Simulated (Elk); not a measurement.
# Polar Kerr spectrum of SmPd₃ (Pm-3m)

```yaml
crystal:
  lattice:
    - [4.10100, 0.00000, 0.00000]
    - [0.00000, 4.10100, 0.00000]
    - [0.00000, 0.00000, 4.10100]
  atoms:
    - { symbol: Sm, position: [0.00000, 0.00000, 0.00000] }
    - { symbol: Pd, position: [0.00000, 0.50000, 0.50000] }
    - { symbol: Pd, position: [0.50000, 0.00000, 0.50000] }
    - { symbol: Pd, position: [0.50000, 0.50000, 0.00000] }
```

The geometry is a structure as deposited in COD, held fixed and not relaxed.

Functional, mesh and filling: LDA, 6×6×6 k mesh, Fermi–Dirac smearing of 0.03 eV. Elk is version 11.2.3 with local patches, all-electron APW+lo. Site moments are integrated in spheres about the atoms. Seed fields start moments on Sm1↑.

Spin–orbit coupling is on, with moments along z. The ground state is converged again, to looser thresholds, on a 8×8×8 mesh, where the moments are read and the optical conductivity of independent particles is summed with a Lorentzian width of 0.4 eV and a Drude term of the same width. θ + iε = −σxy/(σxx √(1 + 4πiσxx/ω)) for light along z, polarised along x, and the spin magnetisation along +z, which has the majority spins' angular momentum along −z.

```csv
ħω (eV),rotation θ (°),ellipticity ε (°),Re σxx (10¹⁵ s⁻¹),ω Im σxy (10³⁰ s⁻²)
0.50,-0.058,+0.108,4.99,+0.040
0.80,-0.103,+0.120,3.65,+0.057
1.10,-0.190,+0.158,3.04,+0.063
1.40,-0.224,+0.027,3.02,+0.069
1.70,-0.147,+0.106,3.42,-0.015
2.00,-0.258,+0.179,4.03,-0.061
2.29,-0.427,+0.121,4.73,+0.062
2.59,-0.485,-0.048,5.58,+0.456
2.89,-0.469,-0.183,6.18,+0.876
3.19,-0.391,-0.343,6.24,+1.106
3.49,-0.228,-0.392,5.98,+0.858
3.79,-0.113,-0.386,5.80,+0.620
4.09,+0.007,-0.341,5.79,+0.340
4.39,+0.078,-0.243,5.79,+0.069
4.69,+0.103,-0.160,5.80,-0.096
4.99,+0.113,-0.036,5.82,-0.261
5.29,-0.001,+0.058,5.62,-0.020
5.59,-0.080,+0.025,5.25,+0.216
5.89,-0.107,+0.034,4.65,+0.283
6.19,-0.173,+0.029,4.06,+0.405
6.49,-0.220,-0.019,3.56,+0.419
6.78,-0.242,-0.054,3.18,+0.384
```

Task: What spin and orbital moments go with this spectrum?

Result: Site moments (μB): Sm1 5.25, Pd2 -0.08, Pd3 -0.08, Pd4 -0.07. Cell moment 5.14 μB. Orbital moments in the spheres (μB, signed like the spin moments): Sm1 -2.465, Pd2 +0.019, Pd3 +0.019, Pd4 +0.026.

Elk makes no search for lower states. An unnamed-code run of the same cell ends with similar spin moments, but no second code checked the orbital moments or the optical spectrum, which moves with the basis, the empty states and the mesh. Without U a semilocal functional puts the f levels too near the Fermi level, which can change moments and the order of magnetic states; site and cell moments are spin moments. With open f shells a run can end in a state that isn't the lowest. Elk adds the coupling by second variation, which makes splittings of heavy p states low. The state reached may lie above the lowest one, so it isn't offered as the ground state. These are results for the start and cell typed. The real compound can order otherwise, in a larger cell, or not at all, since semilocal functionals at zero temperature often overstate magnetism.

Time and hardware: the Elk run behind this (4 atoms in its input) took 11 min of wall time on 2 threads of Arm Neoverse V1. The command was `OMP_NUM_THREADS=2 elk`. The host was shared, so the time is rough.
